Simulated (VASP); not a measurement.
**AgAsSe2 under changes of volume**

One of the cells (22.990 Å³/atom); the others are scaled copies at fixed shape and fractional positions:

```xyz
4
Lattice="1.9705 1.1376 6.8370 -1.9705 1.1376 6.8370 0.0000 -2.2753 6.8370" Properties=species:S:1:pos:R:3 pbc="T T T"
Ag    0.0000    0.0000   10.2555
Se    0.0000    0.0000   15.1781
Se    0.0000    0.0000    5.3328
As    0.0000    0.0000    0.0000
```

| Property | Result |
| --- | --- |
| Program | VASP 6.6.1 |
| Functional | PBE |
| Potentials or basis | VASP PAW PBE potentials, release 64 (Ag, Se, As) |
| Cutoff | 520 eV |
| k mesh | 8 × 8 × 8 |
| Occupations | fermi-dirac, width 0.05 eV |
| Spin | no spin polarisation |

```csv
volume (Å³/atom),energy over the lowest point (meV/atom),pressure (GPa),largest force (eV/Å)
21.187,12.60,3.8,0.907
21.637,?,?,?
22.088,0.00,0.7,0.708
22.990,3.02,-1.8,0.529
23.440,9.40,-2.8,0.447
23.891,18.56,-3.7,0.368
```

Q: What does the run at 21.637 Å³/atom give?

A: Energy over the lowest point 4.13 meV/atom; pressure 2.2 GPa; largest force 0.805 eV/Å.

Worked out: A Birch-Murnaghan fit of order 3 (a polynomial in V^(-2/3)) to the other rows has its minimum at 22.34 Å³/atom with B0 = V·E''(V) = 64 GPa and B' = 4.5 at fixed shape and positions, which overstates the stiffness. It gives 4.13 meV/atom at 21.637 Å³/atom, against the run's 4.13, and -dE/dV = 2.2 GPa, against 2.2.

Energies are extrapolated to zero smearing.

Run times: 6 timed runs behind this (PBE equation of state; inputs of 4 atoms) took 4 to 6.2 min of wall time each (median 4.4 min), on one MPI rank of Intel Xeon 6975P-C (Granite Rapids). Launch command: `mpirun -np 1 vasp_std > vasp.out`. The hosts were shared with other jobs, which can slow a run.
